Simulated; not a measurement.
# TePd from LDA upwards

The starting cell is an entry of the Crystallography Open Database (1956):

```yaml
crystal:
  lattice:
    - [4.15210, 0.00000, 0.00000]
    - [-2.07605, 3.59582, 0.00000]
    - [0.00000, 0.00000, 5.67190]
  atoms:
    - { symbol: Te, position: [0.33333, 0.66667, 0.25000] }
    - { symbol: Te, position: [0.66667, 0.33333, 0.75000] }
    - { symbol: Pd, position: [0.00000, 0.00000, 0.00000] }
    - { symbol: Pd, position: [0.00000, 0.00000, 0.50000] }
```

Atoms and cell were relaxed at zero pressure with plane-wave PAW DFT (one set of PAW datasets, made under PBE, for all functionals; 420 eV, r2SCAN 500 eV; 9×9×6 Γ-centred mesh, fermi-dirac occupations of width 0.100 eV; no spin polarisation, no spin-orbit coupling, no dispersion correction), keeping the symmetry (P6_3/mmc, No. 194).

Four functionals were used, LDA, PBEsol, PBE and r2SCAN. Their relaxed conventional cells, unnamed:

| run | a (Å) | c (Å) | volume (Å³/atom) |
| --- | --- | --- | --- |
| A | 4.130 | 5.559 | 20.53 |
| B | 4.158 | 5.613 | 21.01 |
| C | 4.217 | 5.736 | 22.08 |
| D | 4.184 | 5.741 | 21.76 |

Question: Which run is LDA's and which PBE's?

Answer: A is LDA, which overbinds and gives the smallest cell, and C is PBE, as a rule the largest. Of the two between, B is PBEsol and D is r2SCAN, an order that varies from crystal to crystal. Formation energies in eV an atom: LDA -0.379, PBEsol -0.378, PBE -0.349, r2SCAN -0.353.

Caveats: each relaxation keeps the start's symmetry, so a distorted cell may lie lower; computed cells are at 0 K with fixed nuclei; no spin-orbit coupling, which moves formation energies of heavy elements; formation energies are at zero smearing against the elements' usual phases under the same functional, gases as free molecules, uncorrected.

Cost: 5 timed runs behind this (inputs of 4 atoms) took 15 to 30 s of wall time each (median 27 s), on 2 threads of AMD EPYC 9R45 (Zen 5) or Arm Neoverse V1. Launch command: `dft run input.yaml --threads 2 --pin off --max-ram 5632MiB --backend cpu --events-out ev --progress --plain --runs-dir out`. The hosts were shared, so the times are rough. The program was a development build.
